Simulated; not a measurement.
# Equilibrium volume of Y by functional

```cif
data_structure
_symmetry_space_group_name_H-M 'P6_3/mmc'
_symmetry_Int_Tables_number 194
_cell_length_a 3.6515
_cell_length_b 3.6515
_cell_length_c 5.7474
_cell_angle_alpha 90.000
_cell_angle_beta 90.000
_cell_angle_gamma 120.000
_cell_volume 66.37
loop_
_atom_site_label
_atom_site_type_symbol
_atom_site_symmetry_multiplicity
_atom_site_Wyckoff_symbol
_atom_site_fract_x
_atom_site_fract_y
_atom_site_fract_z
_atom_site_occupancy
Y1 Y 2 c 0.33333 0.66667 0.25000 1
```

The runs use the primitive cell with vectors (3.651, 0.000, 0.000), (-1.826, 3.162, 0.000), (0.000, 0.000, 5.747) Å, to which the k mesh refers.

The cell is COD entry 1539818, as deposited and not checked against the literature; nothing was relaxed.

All-electron LAPW, scalar-relativistic.

The runs use a Γ-centred 12×12×7 k mesh, Fermi–Dirac smearing of 0.08 eV, basis error target 0.25 meV/atom, no spin polarisation.

With PBE, a Birch–Murnaghan fit over five volumes gives V0 = 32.93 Å³/atom, B0 = 40.4 GPa and B0′ = 3.01. At the listed cell (33.18 Å³/atom) the functionals give these pressures:

```tsv
functional	P (GPa)
PBE	-0.31
LDA	-3.91
PBEsol	-2.19
r²SCAN	0.48
```

(1) Taking the stiffness at this cell, B = B0 + B0′P = 39.5 GPa, to hold for all functionals, estimate each one's zero-pressure volume for this shape.

(2) A second r²SCAN run at V/V(cell) = 1.04 gives -1.07 GPa. Use both r²SCAN points to improve its estimate.

## Answers

(1) Murnaghan's form from the cell, V0 = V (1 − B0′P/B)^(−1/B0′), gives PBEsol 31.53, r²SCAN 33.60 Å³/atom, against 32.93 for PBE; in length, PBEsol -1.4 %, r²SCAN +0.7 % from PBE. Each functional's own stiffness differs, by 20 to 30 % at times, and the shifts of volume are uncertain by as much. LDA lies too far from zero pressure for this estimate.

(2) The mean modulus over that step is −ΔP/Δln V = 39 GPa. A Murnaghan curve with the same B0′ through both points has B0 = 40 GPa and V0 = 33.57 Å³/atom, which confirms the first estimate of 33.60.

Timing: 9 timed runs behind this (inputs of 2 atoms) took 12 to 19 s of wall time each (median 13 s), on one thread of Arm Neoverse V2 or Intel Xeon Platinum 8488C (Sapphire Rapids). Launch command: `dft run input.yaml --threads 1 --pin off --max-ram 2048MiB --backend cpu --events-out ev --progress --plain --runs-dir out`. The hosts were shared, and the program was a development build.
